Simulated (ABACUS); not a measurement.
TiBr2:

```
Br Ti
1.0
     3.62900    0.00000    0.00000
    -1.81450    3.14281    0.00000
     0.00000    0.00000    6.49200
Br Ti
2 1
Cartesian
  1.8145 1.0476 4.8690
  0.0000 2.0952 1.6230
  0.0000 0.0000 0.0000
```

```yaml
Program: ABACUS 3.10.1
Task: single point
Functional: PBE
Potentials_or_basis: PseudoDojo NC SR 0.4.1 PBE standard
Cutoff: 1143 eV
Density_cutoff: 4572 eV
Basis: plane waves
k_mesh: 8 × 8 × 4
Occupations: fermi-dirac, width 0.05 eV
Spin: no spin polarisation
```

On this cell: pressure -1.0 GPa; largest force 0.114 eV/Å; band gap on the k mesh none (metal or under the smearing width).

The same run follows on a disturbed copy (atoms moved at random, drawn with an rms of 0.05 Å):

```xyz
3
Lattice="3.6290 0.0000 0.0000 -1.8145 3.1428 0.0000 0.0000 0.0000 6.4920" Properties=species:S:1:pos:R:3 pbc="T T T"
Br    1.8575    1.0592    4.8625
Br    0.0129    2.0357    1.6444
Ti    0.0191   -0.0137   -0.0142
```

What changes?

The energy (extrapolated to zero smearing) moves by +4.3 meV/atom; pressure -1.3 GPa; largest force 0.347 eV/Å; band gap on the k mesh none (metal or under the smearing width).

Forces in eV/Å, atoms in the order of the input:
```
Br  -0.085 -0.101  0.098
Br   0.024  0.161 -0.307
Ti   0.062 -0.059  0.209
```

Stress tensor (GPa, compression positive):
```
-2.59 -0.17  0.36
-0.17 -1.80  0.87
 0.36  0.87  0.36
```

Caveats: the cell's inner coordinates are idealised or old, which leaves forces on the atoms; semilocal functionals often make such compounds metallic where correlation or magnetic order opens a gap, which also shifts bond lengths; this functional lacks dispersion, which binds the layers, so the pressure and a relaxed spacing across them are unreliable (some runs).

Time and hardware: of two timed runs behind this (PBE single point; inputs of 3 atoms), the shorter took 16 s of wall time and the longer 53 s, on 4 MPI ranks of Intel Xeon Platinum 8488C (Sapphire Rapids). Launch command: `OMP_NUM_THREADS=1 mpirun -np 4 abacus > log`. The hosts were shared with other jobs.
